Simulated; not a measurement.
A plane-wave DFT run (scalar-relativistic PAW potentials unless the input names others): input and command.

```yaml
crystal:
  lattice:
    - [4.1788995585, 0.0, 0.0]
    - [-2.0894497792, 3.6190331775, 0.0]
    - [0.0, 0.0, 6.9310471632]
  atoms:
    - { symbol: Zn, position: [0.3333333333, 0.6666666667, 0.9915855321] }
    - { symbol: Cd, position: [0.0, 0.0, 0.5148710613] }
    - { symbol: Se, position: [0.3333333333, 0.6666666667, 0.3550636045] }
    - { symbol: S, position: [0.0, 0.0, 0.8904798022] }
basis:
  ecutwfc: "40 Ry/bohr"
kpoints:
  mp_grid: { grid: [12, 12, 6] }
hamiltonian:
  xc: pbe
scf:
  occupations: { method: gaussian, width: 0.02 }
  max_iter: 50
output:
  forces: true
  eigenvalues: true
  stress: true
```

```bash
dft run input.yaml --threads 1 --pin off --max-ram 2560MiB --backend cpu --events-out ev --progress --plain --runs-dir out
```

Q: Will this input run?

A: The program refuses it, because of a cutoff in the wrong unit (basis.ecutwfc: 420 → "40 Ry/bohr"). With the sound run's settings it is accepted.

Abridged log:
```
Error: YAML parse error: error: line 12 column 12: unknown unit factor `Ry/bohr`
  --> <input>:12:12
   |
10 |     - { symbol: S, position: [0.0, 0.0, 0.8904798022] }
11 | basis:
12 |   ecutwfc: "40 Ry/bohr"
   |            ^ unknown unit factor `Ry/bohr`
13 | kpoints:
14 |   mp_grid: { grid: [12, 12, 6] }
   |
```